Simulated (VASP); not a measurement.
A run of VASP 6.6.1 is set up as follows.

File INCAR:

```
SYSTEM = InTe
PREC = Accurate
ENCUT = 600
EDIFF = 1E-6
ISMEAR = -1
SIGMA = 0.05
LREAL = .False.
LASPH = .True.
NELM = 60
ALGO = Fast
ISIF = 3
LWAVE = .False.
LCHARG = .False.
GGA = ML
LUSE_VDW = .True.
AGGAC = 0.0
ZAB_VDW = -1.8867
IBRION = 2
NSW = 40
EDIFFG = -0.005
```

The input KPOINTS:

```
Automatic mesh
0
Gamma
  8 8 8
  0 0 0
```

The input POSCAR:

```
InTe
1.0
    0.0000000000      3.0800000000      3.0800000000
    3.0800000000      0.0000000000      3.0800000000
    3.0800000000      3.0800000000      0.0000000000
Te In
1 1
Direct
    0.5000000000      0.5000000000      0.5000000000
    0.0000000000      0.0000000000      0.0000000000
```

Potentials or basis: VASP PAW PBE potentials, release 64 (Te, In_d).

Launch:

```console
$ cat potpaw_PBE.64/Te/POTCAR potpaw_PBE.64/In_d/POTCAR > POTCAR
$ mpirun -np 1 vasp_std > vasp.out
```

(1) What does it give for the band gap on the k mesh?

(2) Estimate the space group after relaxing (to 0.05 Å).

(3) Predict the relaxed volume.

Results:

(1) none (metal or under the smearing width).

(2) Fm-3m (No. 225).

(3) 35.75 Å³/atom.

Caveat: the volume moved by over 15 % at a fixed basis, so the end points are rough; the PAW data sets were made with another functional, which shifts forces and pressure a little; the volume moved by +22 % from the deposited cell, more than functionals usually miss.

Timing: the vdW-DF2 cell relaxation behind this (2 atoms in its input) took 3.6 min on one MPI rank of AMD EPYC 9R45 (Zen 5). The host was shared with other jobs.
